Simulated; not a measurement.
# CoO under changes of volume

One of the cells (11.411 Å³/atom); the others are scaled copies at fixed shape and fractional positions:

```xyz
2
Lattice="1.6022 0.9250 2.5665 -1.6022 0.9250 2.5665 0.0000 -1.8501 2.5665" Properties=species:S:1:pos:R:3 pbc="T T T"
Co    0.0000    0.0000    7.6915
O     0.0000    0.0000    5.7824
```

Measurements of this composition are mostly on another form, of space group No. 225.

| Quantity | Value |
| --- | --- |
| Program | unnamed code |
| Functional | r2SCAN |
| Potentials or basis | all-electron LAPW, scalar-relativistic |
| Cutoff | 456 eV (chosen from the basis error) |
| Basis error allowed | 0.001 eV/atom |
| k mesh | 10 × 10 × 10 |
| Occupations | fermi-dirac, width 0.05 eV |
| Spin | collinear spin, ferromagnetic start |
| Starting moments | [2.0, 0.0] μB |

```csv
volume (Å³/atom),energy over the lowest point (meV/atom),pressure (GPa),moment (μB per cell)
10.727,?,?,?
10.955,27.11,11.1,2.97
11.183,13.35,7.8,2.99
11.411,4.35,4.5,3.00
11.640,0.03,1.4,3.00
11.868,0.00,-1.4,3.00
12.096,3.87,-4.0,3.00
```

**Question.** What does the run at 10.727 Å³/atom give?

**Answer.** Energy over the lowest point 45.63 meV/atom; pressure 14.6 GPa; moment 2.94 μB per cell.

Worked out: A Birch-Murnaghan fit of order 3 (a polynomial in V^(-2/3)) to the other rows has its minimum at 11.76 Å³/atom with B0 = V·E''(V) = 149 GPa (rough, since the energies scatter) at fixed shape and positions, which overstates the stiffness. It gives 46.18 meV/atom at 10.727 Å³/atom, against the run's 45.63, and -dE/dV = 15.3 GPa, against 14.6. A parabola through the other rows of the moment, of slope 0.0992 μB per Å³/atom there, extrapolates to 2.95 μB, against the run's 2.94.

Energies are extrapolated to zero smearing.

Caveats: a cell with one magnetic atom can't hold antiferromagnetic order, which such compounds often take.

Cost: 7 timed runs behind this (r2SCAN single point; inputs of 2 atoms) took 64 to 72 s of wall time each (median 69 s), on 2 threads of Arm Neoverse V2. Launch command: `dft run input.yaml --threads 2 --pin off --max-ram 6144MiB --backend cpu --events-out ev --progress --plain --runs-dir out`. The hosts were shared, and the program was a development build.
